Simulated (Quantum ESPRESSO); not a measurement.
TiAu: zone-centre phonons under several settings

```
Au Ti
1.0
     2.98648    0.00000    0.00000
    -1.49324    2.58636    0.00000
     0.00000    0.00000    4.55402
Au Ti
1 1
Cartesian
  0.0000 1.7242 2.2770
  0.0000 0.0000 0.0000
```

Measurements of this composition are mostly on another form, of space group No. 51.

All runs used Quantum ESPRESSO 7.5; potentials GBRV 1.5 LDA; k mesh 8 × 8 × 5; no spin polarisation; cutoff 612 eV; occupations cold, width 0.2 eV.

| level | geometry | volume (Å³/atom) | pressure (GPa) | lowest optical mode without the field (cm⁻¹) | highest optical mode without the field (cm⁻¹) |
| --- | --- | --- | --- | --- | --- |
| LDA | relaxed at 0 GPa | 16.03 | 0.0 | 121 | 228 |
| LDA | relaxed at 2 GPa | 15.84 | 2.0 | 122 | 235 |
| LDA | relaxed at 5 GPa | ? | 5.0 | ? | ? |
| LDA | relaxed at 10 GPa | 15.18 | 10.0 | 128 | 259 |
| LDA | relaxed at 15 GPa | 14.84 | 15.0 | 131 | 273 |

Task: What stands in the row left open?

Result: Volume 15.57 Å³/atom; lowest optical mode without the field 124 cm⁻¹; highest optical mode without the field 245 cm⁻¹.

Caveats: the mesh is thin for the phonons of a metal; the cell is more than 3 GPa from zero pressure, which shifts response properties (some runs); the volume moved by over 15 % at a fixed basis, so the end points are rough (some runs).

For the row left open. Caveat: the mesh is thin for the phonons of a metal; the cell is more than 3 GPa from zero pressure, which shifts response properties.

Run times: 5 timed runs behind this (LDA phonon) took 2.5 to 2.9 min of wall time each (median 2.7 min), on one thread of AMD EPYC 9R45 (Zen 5). The hosts were shared with other jobs.
